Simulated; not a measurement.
## Does relaxation matter for the field gradients of CsB₃H₃?

Start: an entry of the Crystallography Open Database (COD).

Space group Fm-3m (No. 225); a = 9.5640 Å.

| site | Wyckoff | site symmetry | x | y | z |
| --- | --- | --- | --- | --- | --- |
| Cs | 8c | -43m | 0.2500 | 0.2500 | 0.2500 |
| B | 24e | 4m.m | 0.1274 | 0.5000 | 0.5000 |
| H | 24e | 4m.m | 0.2435 | 0.5000 | 0.5000 |

One atom of each set is listed; the run and its k-mesh use a cell of 14 atoms with edges of 6.76, 6.76, 6.76 Å.

Computed with an electronic-structure code: DFT, PBE, plane waves and PAW, scalar-relativistic, 420 eV cutoff, Γ-centred 6×6×6 k-points, Fermi–Dirac smearing 0.05 eV.

The largest force at the start is 2.7 eV/Å. Relaxing the ions at fixed cell moves them by 0.103 Å at most (atom 11, H) and 0.067 Å rms.

```csv
site,moved (Å),first shell before,first shell after,V_zz before (10²¹ V/m²),η before
B,0.004,"1 H at 1.11 Å, 4 B at 1.72 Å","1 H at 1.21 Å, 4 B at 1.73 Å",-0.81,0.00
H,0.103,1 B at 1.11 Å,1 B at 1.21 Å,3.06,0.00
```

Q: What are V_zz and η after the relaxation?

A: 

```tsv
site	V_zz after	η after	change of V_zz
B	-0.47	0.00	+0.34
H	1.90	0.00	-1.16
```

The largest change of V_zz is on H, from 3.06 to 1.90. In per cent, |V_zz| changes by -42 on B, -38 on H (all sites that start above 0.5). Sites without a gradient aren't listed. The bond to hydrogen gets longer (H–B from 1.11 to 1.21 Å), and the gradient at hydrogen falls steeply with it.

Of two timed runs behind this (inputs of 14 atoms), the shorter took 21 s of wall time and the longer 53 s, on one thread of Intel Xeon Platinum 8488C (Sapphire Rapids). Launch command: `dft run input.yaml --threads 1 --pin off --max-ram 2560MiB --backend cpu --events-out ev --progress --plain --runs-dir out`. The hosts were shared, so the times are rough. The program was a development build.
